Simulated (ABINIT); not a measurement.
TaW:

```xyz
2
Lattice="1.6141 -2.3070 0.0000 1.6141 2.3070 0.0000 0.0000 0.0000 4.5214" Properties=species:S:1:pos:R:3 pbc="T T T"
W     1.6141    0.0000    2.2607
Ta    0.0000    0.0000    0.0000
```

The cell comes from a database or a generator and needn't be the stable form of this composition.

| Item | Value |
| --- | --- |
| Program | ABINIT 10.8.3 (patched build) |
| Task | relaxation of cell and atoms |
| Functional | PBEsol |
| Potentials or basis | PseudoDojo NC SR PBEsol v0.4.1 standard |
| Cutoff | 1007 eV |
| k mesh | 7 × 7 × 4 |
| Occupations | fermi-dirac, width 0.05 eV |
| Spin | no spin polarisation |

At the start: pressure -5.1 GPa; volume 16.84 Å³/atom.

How do energy, volume and symmetry change on relaxing?

Over 5 steps the energy falls by 6.0 meV/atom and the volume is 16.50 Å³/atom (-2.0 %); space group Cmmm (No. 65, to 0.05 Å).

Step by step:
```csv
step,energy change (eV),largest force (eV/Å),pressure (GPa),volume (Å³)
1,0.0000,0.0000,-5.08,33.67
2,-0.0106,0.0000,-1.21,33.15
3,-0.0116,0.0000,0.10,32.98
4,-0.0117,0.0000,0.20,32.97
5,-0.0119,0.0000,0.04,32.99
```

Final structure:
```yaml
crystal:
  lattice:
    - [1.59460, -2.29210, 0.00000]
    - [1.59460, 2.29210, 0.00000]
    - [0.00000, 0.00000, 4.51309]
  atoms:
    - { symbol: W, position: [0.50000, 0.50000, 0.50000] }
    - { symbol: Ta, position: [0.00000, 0.00000, 0.00000] }
```

Cost: the PBEsol cell relaxation behind this (2 atoms in its input) took 5.4 min of wall time on one thread of Arm Neoverse V2. Command: `abinit run.abi > log 2>&1`. The host was shared with other jobs.
